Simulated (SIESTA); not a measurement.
**CuCl2 under changes of volume**

One of the cells (47.435 Å³/atom); the others are scaled copies at fixed shape and fractional positions:

```
Cu Cl
1.0
    -2.26979    2.26979    6.90533
     2.26979   -2.26979    6.90533
     2.26979    2.26979   -6.90533
Cu Cl
1 2
Direct
  0.00000 0.00000 0.00000
  0.00000 0.50000 0.50000
  0.50000 0.00000 0.50000
```

Measurements of this composition are mostly on another form, of space group No. 12.

```yaml
Program: SIESTA 5.4.2
Functional: PBE
Potentials_or_basis: PseudoDojo 0.4 standard (PBE files)
Basis: DZP (energy shift 0.002 Ry)
Grid_cutoff: 800 Ry
Energy_shift: 0.002 Ry
k_mesh: 8 × 8 × 8
Occupations: fermi-dirac, width 0.05 eV
Spin: no spin polarisation
```

```csv
volume (Å³/atom),energy over the lowest point (meV/atom),pressure (GPa)
43.714,50.35,3.2
44.644,?,?
45.574,17.22,2.0
47.435,4.89,0.9
48.365,1.22,0.4
49.295,0.00,0.0
```

Question: What does the run at 44.644 Å³/atom give?

Answer: Energy over the lowest point 33.71 meV/atom; pressure 2.5 GPa.

The energies don't lie on one smooth curve, so no fit is given. The run at 45.574 Å³/atom lies farthest off, from a change of basis, grid or state.

Energies are extrapolated to zero smearing.

Caveats: semicore shells carry a single zeta, which can move pressures by several GPa and volumes by a few percent; the basis of atomic orbitals isn't converged, which shifts pressures, moduli and gaps; an odd number of electrons without spin polarisation forces a metal; a magnetic or distorted state may lie lower; the run has no spin polarisation.

Cost: 6 timed runs behind this (PBE single point; inputs of 3 atoms) needed 28 to 55 s of wall time each (median 50 s), on one thread of Arm Neoverse V1. Launch command of the longest: `siesta CuCl2.fdf > CuCl2.out 2>&1`. The hosts were shared, so the times are rough.
